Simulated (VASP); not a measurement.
A calculation with VASP 6.6.1 of NiSe (Sederholmite) (native input, structure from a POSCAR):

File INCAR:

```
  PREC = Accurate
  ENCUT = 520
  EDIFF = 1E-6
  ISMEAR = 0
  SIGMA = 0.02
  LREAL = False
  LASPH = True
  NELM = 100
  ALGO = Fast
  ISIF = 2
  LWAVE = False
  LCHARG = False
  ISPIN = 2
  MAGMOM = 0 0 1 1
  LORBIT = 11
  LMAXMIX = 4
  GGA = PE
  NBANDS = 28
```

File KPOINTS:

```
Automatic mesh
0
Gamma
  8 8 5
```

POSCAR

```
NiSe
1.0
    3.6613000000      0.0000000000      0.0000000000
   -1.8306500000      3.1707788109      0.0000000000
    0.0000000000      0.0000000000      5.3562000000
Se Ni
2 2
Cartesian
    1.8306500002      1.0569262702      4.0171500000
   -0.0000000002      2.1138525407      1.3390500000
    0.0000000000      0.0000000000      2.6781000000
    0.0000000000      0.0000000000      0.0000000000
```

Potentials or basis: VASP PAW PBE potentials, release 64 (Se, Ni).

Run with:

```console
$ cat potpaw_PBE.64/Se/POTCAR potpaw_PBE.64/Ni/POTCAR > POTCAR
$ mpirun -np 1 vasp_std > vasp.out
```

**Question.** Write the same calculation in another form: ASE script, structure by space group and Wyckoff sites.

**Answer.** As run:

File run.py:

```python
from ase.calculators.vasp import Vasp
from ase.dft.bandgap import bandgap
from ase.spacegroup import crystal

atoms = crystal(
    ['Se', 'Ni'],
    basis=[[0.6666666667, 0.3333333333, 0.75], [0.0, 0.0, 0.5]],
    spacegroup=194,
    setting=1,
    cellpar=[3.6613, 3.6613, 5.3562, 90.0, 90.0, 120.0],
    primitive_cell=True,
)
atoms.set_initial_magnetic_moments([0.0, 0.0, 1.0, 1.0])
calc = Vasp(
    directory='calc',
    xc='pbe',
    pp='PBE',
    setups='recommended',
    prec='Accurate',
    encut=520,
    ediff=1e-07,
    ismear=0,
    sigma=0.02,
    lreal=False,
    lasph=True,
    nelm=100,
    algo='Fast',
    isif=2,
    lwave=False,
    lcharg=False,
    ispin=2,
    lorbit=11,
    lmaxmix=4,
    kpts=[8, 8, 5],
    gamma=True,
)
atoms.calc = calc

print('energy (eV):', atoms.get_potential_energy())
print('free energy (eV):', atoms.get_potential_energy(force_consistent=True))
print('forces (eV/A):')
print(atoms.get_forces())
print('stress (eV/A^3, Voigt):', atoms.get_stress())
print('Fermi level (eV):', calc.get_fermi_level())
print('moment (muB):', atoms.get_magnetic_moment())
print('site moments (muB):', atoms.get_magnetic_moments())
gap, top, bottom = bandgap(calc)
print('band gap (eV):', gap, 'from (spin, k, band)', top, 'to', bottom)
```

Potentials or basis: VASP PAW PBE potentials, release 64 (Se, Ni).

Run with:

```bash
$ python run.py
```

Both were run:

|  | native input, structure from a POSCAR | ASE script, structure by space group and Wyckoff sites |
| --- | --- | --- |
| Pressure | 0.0 GPa | 0.0 GPa |
| Band gap on the k mesh | none (metal or under the smearing width) | none (metal or under the smearing width) |
| Net moment | 0.00 μB per cell | 0.00 μB per cell |
| Valence electrons inside the program's atomic spheres | Se 3.80; Ni 9.22 | Se 3.80; Ni 9.22 |

Keys that steer only the numerical path or the files written may differ.

Run times: of two timed runs behind this (PBE single point; inputs of 4 atoms), the shorter took 47 s of wall time and the longer 48 s, on one MPI rank of Intel Xeon 6975P-C (Granite Rapids). The hosts were shared with other jobs.
